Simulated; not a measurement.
Na₃PaF₈

Computed with an electronic-structure code (plane waves, PAW, 420 eV cutoff): PBE, scalar-relativistic, no spin polarisation, Γ-centred 6×6×6 mesh, 0.05 eV Gaussian smearing. The datasets are the program's generated set soft_2.

```cif
data_structure
_symmetry_space_group_name_H-M 'P 1'
_symmetry_Int_Tables_number 1
_cell_length_a 6.7657
_cell_length_b 6.7657
_cell_length_c 6.7657
_cell_angle_alpha 131.675
_cell_angle_beta 131.675
_cell_angle_gamma 70.744
_cell_volume 169.25
loop_
_atom_site_label
_atom_site_type_symbol
_atom_site_fract_x
_atom_site_fract_y
_atom_site_fract_z
_atom_site_occupancy
Na1 Na 0.75000 0.25000 0.50000 1
Na2 Na 0.25000 0.75000 0.50000 1
Na3 Na 0.50000 0.50000 0.00000 1
Pa1 Pa 0.00000 0.00000 0.00000 1
F1 F 0.34797 0.34797 0.46325 1
F2 F 0.34797 0.88472 0.00000 1
F3 F 0.88472 0.88472 0.53675 1
F4 F 0.88472 0.34797 0.00000 1
F5 F 0.65203 0.11528 0.00000 1
F6 F 0.65203 0.65203 0.53675 1
F7 F 0.11528 0.65203 0.00000 1
F8 F 0.11528 0.11528 0.46325 1
```

The chain of runs began from a cell as deposited in COD, expanded in volume.

The cell is relaxed to zero pressure at this level.

Path: Γ–X–P–N–Γ–M–S | S0–Γ | X–R | G–M, with Γ = (0.000, 0.000, 0.000), X = (0.000, 0.000, 0.500), P = (0.250, 0.250, 0.250), N = (0.000, 0.500, 0.000), M = (0.500, 0.500, -0.500), S = (0.313, 0.687, -0.313), S0 = (-0.313, 0.313, 0.313), R = (-0.126, 0.126, 0.500), G = (0.500, 0.500, -0.126) in reciprocal vectors of the calculation's cell.

Task: Is it a metal or an insulator, and if it has a gap, where are the band edges on this path?

Result: An insulator with a gap of 4.25 eV on the path, the valence band topping at M and the conduction band bottoming at Γ; the smallest direct gap is 4.28 eV.

Bands as a text map, energy in eV from the Fermi level (dashes), each leg drawn with the same width:
```
  5.57 |  *                    *          *                
  5.14 |**                *****            ***             
  4.71 |                                                   
  4.29 |                                                   
  3.86 |                                                   
  3.43 |***************************************************
  3.00 |                                                   
  2.57 |**            ************************           **
  2.14 |***************************************************
  1.71 |                                                   
  1.29 |                                                   
  0.86 |                                                   
  0.43 |                                                   
  0.00 |---------------------------------------------------
 -0.43 |                                                   
 -0.86 |                                                   
 -1.29 |                                                   
 -1.71 |                                                   
 -2.14 |****         *************************         ****
 -2.57 |***************************************************
 -3.00 |***************************************************
 -3.43 |*************************  ********************    
 -3.86 |********************************************** ****
 -4.29 |***************************************************
 -4.71 |***************************************************
 -5.14 |**********   ********************************  ****
 -5.57 |                                                   
 -6.00 |                                                   
        Γ    X    P    N    Γ    M    SS     ΓX    RG     M
```

Within 0.6 eV of the edges the projected states are 98 % F 2p at the top of the valence band and 91 % Pa 5f at the bottom of the conduction band. Crossing the gap moves an electron from the anion's filled p shell to the metal's empty orbitals, as in ionic insulators.

Spin–orbit coupling, which matters for such heavy elements, is left out. The relaxed cell is 5 % larger in volume than the cell of this structure in the Crystallography Open Database (13.38 Å³/atom, 2014).

Run time: the PBE single point behind this (12 atoms in its input) took 18 s of wall time on 8 threads (processor not recorded). The program was a development build.
